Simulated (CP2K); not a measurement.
A run of CP2K 2026.2:

The input hgf2_scf.inp:

```
&GLOBAL
  PROJECT hgf2_scf
  RUN_TYPE ENERGY_FORCE
  PRINT_LEVEL LOW
&END GLOBAL
&FORCE_EVAL
  METHOD QS
  STRESS_TENSOR ANALYTICAL
  &DFT
    BASIS_SET_FILE_NAME BASIS_MOLOPT_UZH
    POTENTIAL_FILE_NAME POTENTIAL_UZH
    &MGRID
      CUTOFF 750
      REL_CUTOFF 60
      NGRIDS 4
    &END MGRID
    &QS
      METHOD GPW
      EPS_DEFAULT 1.0E-10
    &END QS
    &KPOINTS
      SCHEME MONKHORST-PACK 8 8 8
      GAMMA_CENTERED T
      SYMMETRY T
      SYMMETRY_BACKEND SPGLIB
    &END KPOINTS
    &SCF
      SCF_GUESS ATOMIC
      EPS_SCF 1.0E-6
      MAX_SCF 100
      ADDED_MOS 12
      CHOLESKY OFF
      EPS_EIGVAL 1.0E-7
      &DIAGONALIZATION ON
        ALGORITHM STANDARD
      &END DIAGONALIZATION
      &MIXING ON
        METHOD BROYDEN_MIXING
        ALPHA 0.4
        BETA 1.5
        NBUFFER 8
      &END MIXING
      &SMEAR ON
        METHOD FERMI_DIRAC
        ELECTRONIC_TEMPERATURE 580.23
      &END SMEAR
    &END SCF
    &XC
      &XC_FUNCTIONAL
        &GGA_X_PBE_SOL
        &END GGA_X_PBE_SOL
        &GGA_C_PBE_SOL
        &END GGA_C_PBE_SOL
      &END XC_FUNCTIONAL
    &END XC
    &PRINT
      &KPOINTS ON
      &END KPOINTS
      &MULLIKEN ON
      &END MULLIKEN
      &MO ON
        ENERGIES T
        OCCUPATION_NUMBERS T
        &EACH
          QS_SCF 0
        &END EACH
        ADD_LAST NUMERIC
      &END MO
      &LOWDIN ON
      &END LOWDIN
      &HIRSHFELD ON
        SHAPE_FUNCTION DENSITY
      &END HIRSHFELD
      &E_DENSITY_CUBE ON
        STRIDE 2
      &END E_DENSITY_CUBE
      &V_HARTREE_CUBE ON
        STRIDE 2
      &END V_HARTREE_CUBE
      &ELF_CUBE ON
        STRIDE 2
      &END ELF_CUBE
    &END PRINT
  &END DFT
  &SUBSYS
    &CELL
      A 3.9173715678 0.0000000000 0.0000000000
      B 1.9586857839 3.3925432938 0.0000000000
      C 1.9586857839 1.1308477646 3.1985204913
      PERIODIC XYZ
    &END CELL
    &COORD
      Hg  0.0000000000 0.0000000000 0.0000000000
      F   5.8760573517 3.3925432938 2.3988903685
      F   1.9586857839 1.1308477646 0.7996301228
    &END COORD
    &KIND Hg
      BASIS_SET TZVP-MOLOPT-PBE-GTH-q12
      POTENTIAL GTH-PBE-q12
    &END KIND
    &KIND F
      BASIS_SET TZVP-MOLOPT-PBE-GTH-q7
      POTENTIAL GTH-PBE-q7
    &END KIND
    &PRINT
      &ATOMIC_COORDINATES ON
      &END ATOMIC_COORDINATES
      &CELL ON
      &END CELL
      &SYMMETRY ON
      &END SYMMETRY
    &END PRINT
  &END SUBSYS
  &PRINT
    &FORCES ON
    &END FORCES
    &STRESS_TENSOR ON
    &END STRESS_TENSOR
  &END PRINT
&END FORCE_EVAL
```

Potentials or basis: POTENTIAL_UZH Hg GTH-PBE-q12, F GTH-PBE-q7; TZVP-MOLOPT-PBE-GTH basis.

Command:

```bash
$ OMP_NUM_THREADS=1 cp2k.psmp -i hgf2_scf.inp -o hgf2_scf.out
```

Hardware: 1 thread of Arm Neoverse V2, on a shared host.

Problem. How long does it take, and how much memory?

Solution. Wall time 64 s on 1 thread of Arm Neoverse V2, with other jobs on the host, peak memory 0.46 GiB. Counts: scf iterations 14, k points 29, basis 68, bands 25, force evaluations 1.
